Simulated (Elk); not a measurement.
An Elk run on BiSe with settings drawn from a wide range, so not all are converged; totals and levels move with the basis, and no second program has checked them. Theory: Elk 11.2.3 with local patches, DFT, LDA (Perdew-Zunger), all-electron APW+lo, Dirac cores, scalar-relativistic bands. Elk's input is in atomic units.

Command: `OMP_NUM_THREADS=1 elk` The run took 37 s on 1 thread of Arm Neoverse N1 (shared host), peak memory 0.09 GiB.

```
tasks
  0
  110
  115
  10

xctype
  2

rgkmax
  8.5

gmaxvr
  14

lmaxapw
  8

lmaxo
  8

lmaxi
  4

nrmtscf
  1

nempty
  6

epspot
  1e-06

epsengy
  1e-05

maxscl
  100

swidth
  0.008

stype
  3

lradstp
  2

mixtype
  3

hmaxvr
  6

tforce
  .true.

lorbcnd
  .true.

autolinengy
  .true.

sppath
  './'

avec
  0.00000000000 5.73420841246 5.73420841246
  5.73420841246 0.00000000000 5.73420841246
  5.73420841246 5.73420841246 0.00000000000

atoms
  2
  'Bi.in'
  1
  0.000000000000 0.000000000000 0.000000000000   0.000 0.000 0.000
  'Se.in'
  1
  0.500000000000 0.500000000000 0.500000000000   0.000 0.000 0.000

ngridk
  5 5 5

wplot
  120 100 1
  -0.55 0.3
```

Muffin-tin radii in the species files: Se 2.28, Bi 2.66 bohr.

The geometry is COD entry 9008603, unchecked; take it as a test cell. The listed cell was then made from it by scaling, straining or moving an atom.

No spin–orbit coupling, which matters for the heavy atoms here.

Q: What does the run give?

A: It converged; total energy -23997.1613 Ha, charge error 0.0015 e; sphere charges Bi1 80.76, Se2 32.06 e; gap none; Bi1 core levels 1s 90448.7, 2s 16234.9, 2p1/2 15600.7, 2p3/2 13283.0, 3s 3915.1, 3p1/2 3628.3, 3p3/2 3109.4, 3d3/2 2638.6, 3d5/2 2528.5, 4s 894.8, 4p1/2 770.2, 4p3/2 642.0, 4d3/2 439.2, 4d5/2 415.2, 4f5/2 151.6, 4f7/2 146.1, 5s 153.7, 5p1/2 110.3, 5p3/2 85.4 eV below the Fermi level; 16 SCF iterations.
